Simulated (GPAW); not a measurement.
Here is a GPAW 26.7.0 calculation.

run.py

```python
from ase import Atoms
from ase.dft.bandgap import bandgap
from ase.io import write
from ase.units import Bohr, GPa
from gpaw import GPAW, PW
from gpaw.elf import elf_from_dft_calculation

atoms = Atoms(['Ag', 'Mn', 'Mn', 'Mn', 'N'],
              cell=[[4.0195, 0.0, 0.0],
                    [0.0, 4.0195, 0.0],
                    [0.0, 0.0, 4.0195]],
              scaled_positions=[[0.0, 0.0, 0.0],
                                [0.5, 0.5, 0.0],
                                [0.5, 0.0, 0.5],
                                [0.0, 0.5, 0.5],
                                [0.5, 0.5, 0.5]],
              pbc=True)
atoms.set_initial_magnetic_moments([0.0, 4.0, 4.0, 4.0, 0.0])

calc = GPAW(mode=PW(800),
            xc='PBE',
            kpts={'size': (7, 7, 7), 'gamma': True},
            occupations={'name': 'fermi-dirac', 'width': 0.05},
            nbands=57,
            convergence={'density': 1e-05, 'energy': 1e-05},
            maxiter=150,
            txt='gpaw.txt')
atoms.calc = calc
energy = atoms.get_potential_energy()
forces = atoms.get_forces()
stress = atoms.get_stress()
calc.write('gs.gpw')
write('result.traj', atoms)
print(f'Energy: {energy:.6f} eV')
print('Forces (eV/A):')
print(forces.round(4))
print('Stress (GPa):', (stress / GPa).round(3))
print('Moments:', calc.get_magnetic_moments().round(3))
print('Fermi level:', round(calc.get_fermi_level(), 4), 'eV')
print(f'Gap: {bandgap(calc)[0]:.4f} eV, direct: {bandgap(calc, direct=True)[0]:.4f} eV')

# fields on the real-space grid
write('density.cube', atoms, data=calc.get_pseudo_density() * Bohr**3)
write('potential.cube', atoms, data=calc.get_electrostatic_potential())
write('spin.cube', atoms, data=(calc.get_pseudo_density(spin=0) - calc.get_pseudo_density(spin=1)) * Bohr**3)
write('elf.cube', atoms, data=elf_from_dft_calculation(calc).data)
```

Potentials or basis: GPAW PAW data sets (gpaw-data 1.2.1), pw.

Command:

```sh
$ OMP_NUM_THREADS=1 python run.py
```

Q: Predict the net moment.

A: 9.95 μB per cell.

Q: Predict the site moments.

A: Ag +0.06; Mn +3.21; N -0.04 μB.

Caveat: only a ferromagnetic start was run, and an antiferromagnetic order may lie lower in energy.

The PBE single point behind this (5 atoms in its input) took 1.8 min (wall time) on one thread of AMD EPYC 9R14 (Zen 4). The host was shared, so the time is rough.
